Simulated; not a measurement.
Input, command and steps of a relaxation.

```yaml
crystal:
  lattice:
    - [1.4360104395, 0.8290810138, 5.447186195]
    - [-1.4360104395, 0.8290810138, 5.447186195]
    - [0.0, -1.6581620276, 5.447186195]
  atoms:
    - { symbol: Al, position: [0.8070467727, 0.8070467727, 0.8070467727] }
    - { symbol: Al, position: [0.3065027526, 0.3065027526, 0.3065027526] }
    - { symbol: O, position: [0.9718247961, 0.9718247961, 0.9718247961] }
    - { symbol: O, position: [0.4177252424, 0.4177252424, 0.4177252424] }
    - { symbol: O, position: [0.1938994164, 0.1938994164, 0.1938994164] }
basis:
  ecutwfc: 420
kpoints:
  mp_grid: { grid: [12, 12, 12] }
hamiltonian:
  xc: lda
scf:
  occupations: { method: gaussian, width: 0.02 }
output:
  forces: true
  stress: true
  eigenvalues: true
relax:
  adjacent_minimum: "off"
  f_tol: 0.01
  max_steps: 30
  cell: { stress_tol: 0.1, fix: [volume] }
```

```bash
dft run input.yaml --threads 1 --pin off --max-ram 2560MiB --backend cpu --events-out ev --progress --plain --runs-dir out
```

Level of theory: DFT LDA, scalar-relativistic, plane waves, PAW.

The volume is held at 0.88 times that of the relaxed cell.

Of 4 frames 3 are shown, positions in Å and forces in eV/Å; the SCF threshold varies from step to step. Steps run on the plane waves of an earlier cell, with a Pulay correction in the pressure. The basis is chosen afresh for the last frame, the zero of the energies, and at times for earlier ones too; energy and pressure step there, also at an unchanged geometry.

```xyz
5
Lattice="1.4360 0.8291 5.4472 -1.4360 0.8291 5.4472 0.0000 -1.6582 5.4472" Properties=species:S:1:pos:R:3:forces:R:3 pbc="T T T" step=1 free_energy_over_end_meV_per_atom=0.05 pressure_GPa=38.75
Al    0.0000    0.0000   13.1884    0.0000    0.0000   -0.0156
Al    0.0000    0.0000    5.0087    0.0000    0.0000   -0.0148
O     0.0000    0.0000   15.8811    0.0000    0.0000    0.0057
O     0.0000    0.0000    6.8263    0.0000    0.0000   -0.0542
O     0.0000    0.0000    3.1686    0.0000    0.0000    0.0788
5
Lattice="1.4365 0.8293 5.4438 -1.4365 0.8293 5.4438 0.0000 -1.6587 5.4438" Properties=species:S:1:pos:R:3:forces:R:3 pbc="T T T" step=2 free_energy_over_end_meV_per_atom=0.01 pressure_GPa=38.71
Al    0.0000    0.0000   13.1800    0.0000    0.0000   -0.0076
Al    0.0000    0.0000    5.0055    0.0000    0.0000   -0.0175
O     0.0000    0.0000   15.8713    0.0000    0.0000    0.0060
O     0.0000    0.0000    6.8218    0.0000    0.0000   -0.0347
O     0.0000    0.0000    3.1670    0.0000    0.0000    0.0537
5
Lattice="1.4372 0.8298 5.4379 -1.4372 0.8298 5.4379 0.0000 -1.6596 5.4379" Properties=species:S:1:pos:R:3:forces:R:3 pbc="T T T" step=4 free_energy_over_end_meV_per_atom=0.00 pressure_GPa=38.65
Al    0.0000    0.0000   13.1657    0.0000    0.0000   -0.0038
Al    0.0000    0.0000    4.9995    0.0000    0.0000   -0.0074
O     0.0000    0.0000   15.8541    0.0000    0.0000    0.0089
O     0.0000    0.0000    6.8139    0.0000    0.0000    0.0024
O     0.0000    0.0000    3.1645    0.0000    0.0000   -0.0002
```

The run took 76 s on 1 thread of Intel(R) Xeon(R) Platinum 8259CL CPU @ 2.50GHz (Skylake/Cascade Lake) (shared host), peak memory 0.48 GiB.